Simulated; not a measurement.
Ac:

```
Ac
1.0
     0.00000    2.65550    2.65550
     2.65550    0.00000    2.65550
     2.65550    2.65550    0.00000
Ac
1
Direct
  0.00000 0.00000 0.00000
```

Base run:

* Program: an electronic-structure code
* Functional: PBE
* Potentials or basis: built-in PAW earlier set
* Cutoff: 590 eV (not typed: the program's choice for these potentials)
* k mesh: 9 × 9 × 9
* Occupations: fermi-dirac, width 0.05 eV
* Spin: no spin polarisation
* Hubbard terms: Ac f U = 6 eV

Its results: band gap on the k mesh none (metal or under the smearing width); pressure 12.0 GPa.

Question: After a change of settings the same cell gave: band gap on the k mesh none (metal or under the smearing width); pressure 8.4 GPa. Which change was it?
A. hubbard terms from Ac f U = 6 eV to Ac f U = 8 eV
B. hubbard terms from Ac f U = 6 eV to Ac f U = 2 eV
C. functional from PBE to RPBE; hubbard terms from Ac f U = 6 eV to none; hubbard projectors from ortho-atomic (the default) to none
D. functional from PBE to r2SCAN; hubbard terms from Ac f U = 6 eV to none; hubbard projectors from ortho-atomic (the default) to none

Answer: B.

Caveats: the magnetic or orbital state may not be the lowest; spin-orbit coupling is left out, which moves the levels of the heavy elements; U without spin polarisation on a metal has little footing; the U is typed as a test and isn't derived for this compound.

Time and hardware: 12 timed runs behind this took 0.91 to 2.2 s of wall time each (median 1.3 s), on 2 threads of AMD EPYC 9R45 (Zen 5). For example: RPBE band structure, 1 s; r2SCAN band structure, 2.2 s. Launch command: `dft run input.yaml --threads 2 --pin off --max-ram 5632MiB --backend cpu --events-out ev --progress --plain --runs-dir out`. Each time covers all that its run computed. The hosts were shared, and the program was a development build.
